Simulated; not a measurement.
# CdS (Greenockite) (P6_3mc): further runs

Aim: see how the results for CdS (Greenockite) move with the level of theory and the settings. Levels: LDA, PBEsol. Tasks: band structure, Born charges and dielectric tensor.

Everything below comes from runs of the program. Logs are shortened: lines on timing, memory, paths and dates and some standing lists are left out, and cuts for length are marked.

**Experimental background.**

“Isotope dependence of band-gap energy”, 2008, arxiv:0807.2152 quotes, for a bulk crystal of CdS: band gap 2.5809 ± 0.0002 eV.

The results are compared with them further down.

## (1) The structure

Symmetry: P6_3mc, No. 186, hexagonal system. The conventional cell has a = 4.150 Å, b = 4.150 Å, c = 6.737 Å, α = 90.00°, β = 90.00°, γ = 120.00°. Cd (site symmetry 3m) has 4 S at 2.53 to 2.54 Å as nearest neighbours. S (site symmetry 3m) is surrounded by 4 Cd at 2.53 to 2.54 Å.

## (2) Band structure, LDA, spin-orbit coupling, no magnetisation

Input file input.yaml:

```yaml
crystal:
  lattice:
    - [4.15, 0.0, 0.0]
    - [-2.075, 3.5940054257, 0.0]
    - [0.0, 0.0, 6.737]
  atoms:
    - { symbol: Cd, position: [0.6666666667, 0.3333333333, 0.5] }
    - { symbol: Cd, position: [0.3333333333, 0.6666666667, 0.0] }
    - { symbol: S, position: [0.6666666667, 0.3333333333, 0.875] }
    - { symbol: S, position: [0.3333333333, 0.6666666667, 0.375] }
hamiltonian:
  xc: lda
  pseudopotentials: { kind: paw_fr }
magnetization:
  noncollinear: true
  spin_orbit: true
kpoints:
  mp_grid: { grid: [5, 5, 3] }
  band_path:
    path:
      - [[0.0, 0.0, 0.0], [0.5, 0.0, 0.0], [0.3333333333, 0.3333333333, 0.0], [0.0, 0.0, 0.0], [0.0, 0.0, 0.5], [0.5, 0.0, 0.5], [0.3333333333, 0.3333333333, 0.5], [0.0, 0.0, 0.5]]
      - [[0.5, 0.0, 0.5], [0.5, 0.0, 0.0]]
      - [[0.3333333333, 0.3333333333, 0.0], [0.3333333333, 0.3333333333, 0.5]]
    npoints: 14
scf:
  occupations: { method: fermi_dirac, width: 0.05 }
  n_extra_bands: 10
output:
  forces: true
  stress: true
  eigenvalues: true
  fatbands: true
```

Potentials or basis: built-in PAW.

Command:

```sh
dft run input.yaml --threads 2 --pin off --max-ram 5632MiB --backend cpu --events-out ev --progress --plain --runs-dir out
```

The log of the run:

```text
Warning: RAYON_NUM_THREADS=2 ignored (pool sized by the plan → 2); use --threads N
scf.n_extra_bands = 10 over 52 filled bands (N_el = 52.0): the run solves 62 bands
Engine: dft, x86_64-unknown-linux-gnu
Pseudopotentials: kind: paw_fr
Pseudopotential: Cd, paw_fr, valence charge 20, recommended cutoff 420 eV (normal), Cd.paw#standard-fr
Pseudopotential: S, paw_fr, valence charge 6, recommended cutoff 420 eV (normal), S.paw#standard-fr
Functional definition: SPW92
  exchange = slater_x
  correlation = pw_c
non-collinear run that drives no moment, with spin-orbit: no starting moment large enough to seed its density (crystal.atoms[].spin), no starting occupations that ask for one, no magnetisation constraint and no magnetic field, so the semilocal B_xc is pinned to zero
Crystal: 4 atoms, lattice volume = 100.483 Å³
Basis set: ecut = 420 eV, 1973 PW (Γ)
Bands: 62, of which v1, the nominal top of the filled ones, is band 52 counted from 1 (51 counted from 0)
Symmetry: 12 space group operations + 12 with time reversal
Magnetic group: BNS 186.204 (UNI 1434), of the structure as read, at distance tolerance 4.6e-5 Å
k-points: 10 of 75 (time reversal used)
Projection manifold: j_resolved (fully-relativistic pseudo-atomic orbitals)
Non-local potential: Cd, projectors of the file, l = 0: 3, l = 1: 4, l = 2: 4, l = 3: 2
Non-local potential: S, projectors of the file, l = 0: 2, l = 1: 4, l = 2: 4
PAW form: soft (Blöchl's): semilocal exchange-correlation on the pseudo side does not see the compensation charge
PAW frozen core: Cd, regenerated for the run's functional, and the local potential with it (the file was generated under x = pbe(κ = 0.804, μ = 0.2195149727645171), c = pbe(β = 0.06672455060314922))
PAW frozen core: S, regenerated for the run's functional, and the local potential with it (the file was generated under x = pbe(κ = 0.804, μ = 0.2195149727645171), c = pbe(β = 0.06672455060314922))
PAW one-centre angular grid: Cd, 590 points (default); XC on 64 Gauss nodes
PAW one-centre angular grid: S, 110 points (default); XC on 64 Gauss nodes
Initial density: superposition of atomic densities (chi_scale 0.1, normalization cell, long waves kept (reshape's long-wave potential 0.00 eV rms))
Initial wavefunctions: pseudopotential atomic-orbital guess
Functional: x = slater, c = lda
SCF iter   1: F=—  HF=-17982.583575 eV  |F-HF|=—  |Δ(HF+E_count)|=         —  Δρ=2.40e-2  dr2=4.65e-1  dr2_m=0.00e0 (ungated)  ethr=3.10e-3  |M|=0.00e0 ∫|m|=0.00e0 μB  |m|>n=0.0e0 m-floor=0.0e0 τ_xc=0.0e0  β_m=0.30  ⟨swp⟩=8.9  Hψ=3099  notcnv=0  defer=3
preconditioner: auto → Resta (q_TF=auto, 2.445 Å⁻¹)  ε∞=4.9  [insulator: Δε(μ)=1.113 eV  Ē_g=11.294 eV  σ=0.050 eV  W_gap=1.00  n_scr=22 (ndim 8)  ℏωp=22.2 eV  f_vac=0.075  D(μ)=0.00/eV (n_scr^D=0)  ε∞_Penn≈4.9]
spin=Noncollinear: Resta preconditioning applied to the charge; magnetization (m_x, m_y, m_z) channels mix plain (no charge-response kernel on spin).
SCF iter   2: F=—  HF=-17982.500594 eV  |F-HF|=—  |Δ(HF+E_count)|=   8.30e-2  Δρ=1.62e-2  dr2=2.14e-1  dr2_m=0.00e0 (ungated)  ethr=8.95e-4  |M|=0.00e0 ∫|m|=0.00e0 μB  |m|>n=0.0e0 m-floor=0.0e0 τ_xc=0.0e0  β_m=0.58  ⟨swp⟩=1.1  Hψ=722  notcnv=0  defer=18
SCF iter   3: F=—  HF=-17982.447600 eV  |F-HF|=—  |Δ(HF+E_count)|=   5.30e-2  Δρ=3.46e-3  dr2=1.24e-2  dr2_m=0.00e0 (ungated)  ethr=4.11e-4  |M|=0.00e0 ∫|m|=0.00e0 μB  |m|>n=0.0e0 m-floor=0.0e0 τ_xc=0.0e0  β_m=0.70  ⟨swp⟩=3.0  Hψ=982  notcnv=0  defer=44
SCF iter   4: F=—  HF=-17982.445997 eV  |F-HF|=—  |Δ(HF+E_count)|=   1.60e-3  Δρ=7.51e-4  dr2=6.55e-4  dr2_m=0.00e0 (ungated)  ethr=2.39e-5  |M|=0.00e0 ∫|m|=0.00e0 μB  |m|>n=0.0e0 m-floor=0.0e0 τ_xc=0.0e0  β_m=0.85  ⟨swp⟩=2.0  Hψ=656  notcnv=0  defer=44
SCF iter   5: F=—  HF=-17982.446264 eV  |F-HF|=—  |Δ(HF+E_count)|=   2.67e-4  Δρ=3.02e-4  dr2=8.94e-5  dr2_m=0.00e0 (ungated)  ethr=1.26e-6  |M|=0.00e0 ∫|m|=0.00e0 μB  |m|>n=0.0e0 m-floor=0.0e0 τ_xc=0.0e0  β_m=0.88  ⟨swp⟩=3.0  Hψ=1058  notcnv=0  defer=44
SCF iter   6: F=—  HF=-17982.446151 eV  |F-HF|=—  |Δ(HF+E_count)|=   1.14e-4  Δρ=8.32e-5  dr2=9.96e-6  dr2_m=0.00e0 (ungated)  ethr=1.72e-7  |M|=0.00e0 ∫|m|=0.00e0 μB  |m|>n=0.0e0 m-floor=0.0e0 τ_xc=0.0e0  β_m=0.89  ⟨swp⟩=2.1  Hψ=932  notcnv=0  defer=44
SCF iter   7: F=—  HF=-17982.446154 eV  |F-HF|=—  |Δ(HF+E_count)|=   3.27e-6  Δρ=2.07e-5  dr2=7.03e-7  dr2_m=0.00e0 (ungated)  ethr=1.92e-8  |M|=0.00e0 ∫|m|=0.00e0 μB  |m|>n=0.0e0 m-floor=0.0e0 τ_xc=0.0e0  β_m=0.95  ⟨swp⟩=2.2  Hψ=872  notcnv=0  defer=44
SCF iter   8: F=-17982.446154 eV  HF=-17982.446154 eV  |F-HF|=1.13e-8  |Δ(HF+E_count)|=   5.51e-7  Δρ=4.60e-6  dr2=3.42e-8  dr2_m=0.00e0 (ungated)  ethr=1.92e-10  |M|=0.00e0 ∫|m|=0.00e0 μB  |m|>n=0.0e0 m-floor=0.0e0 τ_xc=0.0e0  ⟨swp⟩=9.8  Hψ=2444  notcnv=0
SCF 1 converged in 8 iterations: F = -17982.446154 eV  dr2 = 3.42e-8
NSCF: frozen V_eff on 129 k-points
SCF converged after 8 iterations
Magnetization: |M| = 0.0000 μB,  M = (+0.0000, +0.0000, +0.0000) μB
Absolute magnetization: 0.0000 μB (∫|m|)
  site 0: m = (+0.0000, +0.0000, +0.0000) μB, |m| = 0.0000 μB  (R = 1.04 Å)
  site 1: m = (+0.0000, +0.0000, +0.0000) μB, |m| = 0.0000 μB  (R = 1.04 Å)
  site 2: m = (+0.0000, +0.0000, +0.0000) μB, |m| = 0.0000 μB  (R = 1.04 Å)
  site 3: m = (+0.0000, +0.0000, +0.0000) μB, |m| = 0.0000 μB  (R = 1.04 Å)
Free energy (F): -17982.446154 eV
Harris-Foulkes:  -17982.446154 eV  (|F-HF|=1.13e-8)
Internal energy: -17982.446149 eV  (E = F + TS)
E sigma→0 (E₀):  -17982.446152 eV
Entropy (-TS):   -0.000005 eV (-0.001 meV/atom)
Fermi energy:    6.935285 eV
--- Per-component energies (eV) ---
  E_band       = -1036.336568
  E_kinetic    = 1223.212035
  E_local      = -8080.790057  (includes V_loc(G=0)·N_el)
  E_nonlocal   = 137.221346
  E_hartree    = 3696.688321
  E_xc         = -542.512401
  E_vxc        = -616.935632  (∫ρ·V_xc dr)
  E_paw        = -9035.722341  (= ΣΔE_a)
  E_vpaw       = -1092.412307  (= ΣTr[D̂ρ^β])
  E_aug_tail   = 0.000026  (compensation charges beyond the density's cutoff)
  E_ewald      = -5382.392226
  E_core_change = 1.849147  (= ΣΔE_core)
  E_smearing   = -0.000005  (= −TS)
  E_closure    = -0.000000  (closes the sum)
  Σ components = -17982.446154   (vs F -17982.446154, Δ=0.00e0)
--- Forces (eV/Å), atoms counted from 1 ---
  atom   1  Cd     0.00000000    -0.00000000    -0.05788540
  atom   2  Cd    -0.00000000     0.00000000    -0.05788540
  atom   3  S      0.00000000    -0.00000000     0.05786573
  atom   4  S      0.00000000     0.00000000     0.05786573
  max |Σ_I F_I| component: 3.93e-5 eV/Å
--- Stress (GPa, compression-positive) ---
       -3.335185       0.000000      -0.000000
        0.000000      -3.335185      -0.000000
       -0.000000       0.000000      -2.813037
  P = ⅓ Tr σ = -3.1611 GPa (-31.611 kbar)
--- Band table (eV; the first three rows and the last of 10) ---
  k-point 0: bands = ["-94.6145", "-94.6145", "-94.6145", "-94.6145", "-59.8735", "-59.8735", "-59.8734", "-59.8734", "-53.9716", "-53.9716", "-53.9713", "-53.9713", "-53.9712", "-53.9712", "-53.9711", "-53.9711", "-5.8411", "-5.8411", "-5.3972", "-5.3972", "-1.5189", "-1.5189", "-1.5122", "-1.5122", "-1.4585", "-1.4585", "-1.1078", "-1.1078", "-0.9927", "-0.9927", "-0.8295", "-0.8295", "-0.6868", "-0.6868", "-0.6756", "-0.6756", "-0.5228", "-0.5228", "-0.2293", "-0.2293", "2.0068", "2.0068", "5.6581", "5.6581", "5.7029", "5.7029", "6.3952", "6.3952", "6.4539", "6.4539", "6.4718", "6.4718", "7.3641", "7.3641", "8.9909", "8.9909", "12.4945", "12.4945", "12.8510", "12.8510", "13.1121", "13.1121"]
  k-point 1: bands = ["-94.6145", "-94.6145", "-94.6145", "-94.6145", "-59.8735", "-59.8735", "-59.8734", "-59.8734", "-53.9715", "-53.9715", "-53.9713", "-53.9713", "-53.9712", "-53.9712", "-53.9712", "-53.9712", "-5.7277", "-5.7277", "-5.5045", "-5.5045", "-1.5065", "-1.5065", "-1.4764", "-1.4764", "-1.4465", "-1.4465", "-1.2405", "-1.2405", "-0.9570", "-0.9570", "-0.8552", "-0.8552", "-0.6628", "-0.6628", "-0.6356", "-0.6356", "-0.5594", "-0.5594", "-0.5266", "-0.5266", "3.0214", "3.0214", "4.8743", "4.8743", "5.8415", "5.8415", "5.8861", "5.8861", "6.2317", "6.2317", "6.2700", "6.2700", "8.6485", "8.6485", "9.0989", "9.0989", "12.3135", "12.3135", "12.7815", "12.7815", "12.9211", "12.9211"]
  k-point 2: bands = ["-94.6145", "-94.6145", "-94.6145", "-94.6145", "-59.8736", "-59.8735", "-59.8734", "-59.8734", "-53.9716", "-53.9716", "-53.9714", "-53.9714", "-53.9713", "-53.9713", "-53.9711", "-53.9711", "-5.7071", "-5.7069", "-5.3433", "-5.3408", "-1.5177", "-1.4756", "-1.4553", "-1.4178", "-1.3930", "-1.3839", "-1.2179", "-0.9647", "-0.9363", "-0.9230", "-0.8165", "-0.7783", "-0.6877", "-0.6644", "-0.6604", "-0.6419", "-0.5461", "-0.5315", "-0.2433", "-0.0979", "2.2479", "2.2713", "4.3781", "4.4068", "4.8808", "4.9060", "5.2473", "5.2549", "6.0859", "6.1274", "6.1904", "6.2123", "8.8295", "8.8464", "10.0653", "10.0701", "11.8213", "11.8319", "12.8325", "12.8993", "13.1460", "13.1894"]
  k-point 9: bands = ["-94.6145", "-94.6145", "-94.6145", "-94.6145", "-59.8736", "-59.8736", "-59.8736", "-59.8736", "-53.9717", "-53.9717", "-53.9716", "-53.9716", "-53.9714", "-53.9714", "-53.9713", "-53.9713", "-5.3373", "-5.3369", "-5.2945", "-5.2936", "-1.4465", "-1.4246", "-1.3351", "-1.3332", "-1.2501", "-1.1935", "-1.0947", "-1.0318", "-0.7861", "-0.7753", "-0.7255", "-0.6932", "-0.6302", "-0.6072", "-0.5635", "-0.5366", "-0.2689", "-0.2363", "-0.1261", "-0.0670", "2.3018", "2.3065", "2.5212", "2.5301", "3.9816", "3.9840", "4.6759", "4.6823", "4.8927", "4.9272", "5.3323", "5.3389", "10.2460", "10.2500", "10.8544", "10.8601", "11.9496", "11.9577", "11.9758", "12.0089", "12.6913", "12.7565"]
```

Wall time 2.2 min (2 threads of Intel Xeon at 2.50GHz (Skylake/Cascade Lake), shared host); peak memory 0.99 GiB.

What came out:

- Free energy: -17982.4462 eV
- Pressure: -3.2 GPa
- Largest force: 0.058 eV/Å
- Band gap on the k mesh: 0.89 eV, direct
- Band gap along the path: 0.89 eV, direct

Forces in eV/Å, atoms in the order of the input:
```
Cd   0.000  0.000 -0.058
Cd   0.000  0.000 -0.058
S    0.000  0.000  0.058
S    0.000  0.000  0.058
```

Levels at the corners of the path, in eV from the valence-band top:
```tsv
point	band 48	band 49	band 50	band 51	band 52	band 53	band 54	band 55	band 56	band 57
Γ	-0.08	-0.02	-0.02	0.00	0.00	0.89	0.89	2.52	2.52	6.02
M	-1.91	-1.34	-1.34	-0.76	-0.76	3.46	3.46	3.64	3.64	4.88
K	-1.89	-1.89	-1.86	-1.65	-1.65	4.40	4.40	4.85	4.88	4.89
Γ	-0.08	-0.02	-0.02	0.00	0.00	0.89	0.89	2.52	2.52	6.02
A	-0.44	-0.40	-0.40	-0.40	-0.40	2.58	2.58	2.58	2.58	5.91
L	-1.38	-1.35	-1.35	-1.35	-1.35	3.21	3.21	3.21	3.21	5.17
H	-2.44	-1.15	-1.15	-1.14	-1.14	4.13	4.13	4.17	4.17	5.80
A	-0.44	-0.40	-0.40	-0.40	-0.40	2.58	2.58	2.58	2.58	5.91
L	-1.38	-1.35	-1.35	-1.35	-1.35	3.21	3.21	3.21	3.21	5.17
M	-1.91	-1.34	-1.34	-0.76	-0.76	3.46	3.46	3.64	3.64	4.88
K	-1.89	-1.89	-1.86	-1.65	-1.65	4.40	4.40	4.85	4.88	4.89
H	-2.44	-1.15	-1.15	-1.14	-1.14	4.13	4.13	4.17	4.17	5.80
```

Caveat: the PAW data sets come from PBE, with cores solved anew for the run's functional, which leaves a small shift of forces and pressure.

(Part 1 of 2 ends here.)
